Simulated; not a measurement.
**P2W: further runs on the relaxed cell**

An exercise on one series of results from a longer session: the logs are not shown, and one member is left open.

Method: DFT PBEsol, scalar-relativistic, plane waves, PAW.

1 further run of the same task is left out (set aside as unsound or not needed).

### The system as given

It takes space group C2/m (No. 12, monoclinic). Conventional cell: a = 8.456 Å, b = 3.147 Å, c = 7.450 Å, α = 90.00°, β = 119.23°, γ = 90.00°. P (site symmetry m) has 1 P at 2.19 Å and 3 W at 2.45 to 2.47 Å in its first shell of neighbours. Around P (site symmetry m) lie 5 W at 2.49 to 2.62 Å. W (site symmetry m) is surrounded by 8 P at 2.45 to 2.62 Å.

As a file:

```
CELL_PARAMETERS angstrom
4.22823 -1.57360 0.00162
4.22823 1.57360 0.00162
-3.64011 0.00000 6.50050
ATOMIC_POSITIONS crystal
P 0.13856 0.13856 0.02461
P 0.86144 0.86144 0.97539
P 0.60123 0.60123 0.39942
P 0.39877 0.39877 0.60058
W 0.84240 0.84240 0.29381
W 0.15760 0.15760 0.70619
```

This cell was relaxed beforehand with the same method: volume 14.42 Å³/atom, gap on the mesh none (metal).

The first run:

input.yaml

```yaml
crystal:
  lattice:
    - [4.2282259383, -1.5736012365, 0.0016151677]
    - [4.2282259383, 1.5736012365, 0.0016151677]
    - [-3.6401090642, 0.0, 6.5004970359]
  atoms:
    - { symbol: P, position: [0.1385640608, 0.1385640608, 0.0246066324] }
    - { symbol: P, position: [0.8614359392, 0.8614359392, 0.9753933676] }
    - { symbol: P, position: [0.6012281437, 0.6012281437, 0.3994160832] }
    - { symbol: P, position: [0.3987718563, 0.3987718563, 0.6005839168] }
    - { symbol: W, position: [0.8424010769, 0.8424010769, 0.2938110993] }
    - { symbol: W, position: [0.1575989231, 0.1575989231, 0.7061889007] }
basis:
  ecutwfc: 420
kpoints:
  mp_grid: { grid: [12, 12, 6] }
  band_path:
    path:
      - [[0.0, 0.0, 0.0], [-0.29546537, 0.29546537, 0.0]]
      - [[-0.70453463, -0.29546537, 0.0], [-0.5, -0.5, 0.0], [0.0, 0.0, 0.0], [-0.5, -0.5, 0.5], [-0.72973114, -0.27026886, 0.5]]
      - [[-0.27026886, 0.27026886, 0.5], [0.0, 0.0, 0.5], [0.0, 0.0, 0.0]]
      - [[-0.5, 0.0, 0.5], [0.0, 0.0, 0.0], [-0.5, 0.0, 0.0]]
    npoints: 14
hamiltonian:
  xc: pbesol
scf:
  occupations: { method: gaussian, width: 0.1 }
  n_extra_bands: 15
output:
  forces: true
  stress: true
  eigenvalues: true
  populations: true
  dos: { projected: true, de: 0.02, nscf_kmesh: { grid: [18, 18, 9] } }
  bader: true
  write_density: true
  write_potential: true
  elf: true
  volumetric_format: npy
```

On the command line:

```sh
> dft run input.yaml --threads 1 --pin off --max-ram 2560MiB --backend cpu --events-out ev --progress --plain --runs-dir out
```

Among the steps run: Bands, states and charges; Volume × 0.97; Point at V/V0 = 1.03; Point at V/V0 = 0.94; Volume × 1.06.

One of the session's tables, all rows but one given; the rest of the session is left out.

It belongs to the step «Equation of state». 

| volume (Å³/atom) | energy above the lowest point (meV/atom) | pressure (GPa) |
| --- | --- | --- |
| 13.555 | 36.9 | 14.49 |
| 13.988 | 8.7 | 6.66 |
| 14.420 | 0.0 | -0.01 |
| 14.853 | ? | ? |
| 15.285 | 29.9 | -10.43 |

**Question.** Estimate the row for volume (Å³/atom) = 14.853.

Worked estimate for «energy above the lowest point (meV/atom)». A straight line through the neighbours (14.420, 0.0) and (15.285, 29.9) gives 0.0 + (29.9 − 0.0) × (14.853 − 14.420) / (15.285 − 14.420) = 15.0; a parabola fitted to 3 rows on both sides gives 7.1.

The run gave: energy above the lowest point (meV/atom): 7.9; pressure (GPa): -5.65. In «energy above the lowest point (meV/atom)» the line misses by +7.1 and the parabola by -0.8.

Wall time of the runs with 6 atoms in the input, where recorded: PBEsol fixed-volume relaxation (4 runs), 2.6 to 3.6 min each; PBEsol single point, 4 min; PBEsol cell relaxation, 5.1 min. They ran on one thread of Arm Neoverse V1. Each time covers all that its run computed. The hosts were shared, so the times are rough. The program was a development build.
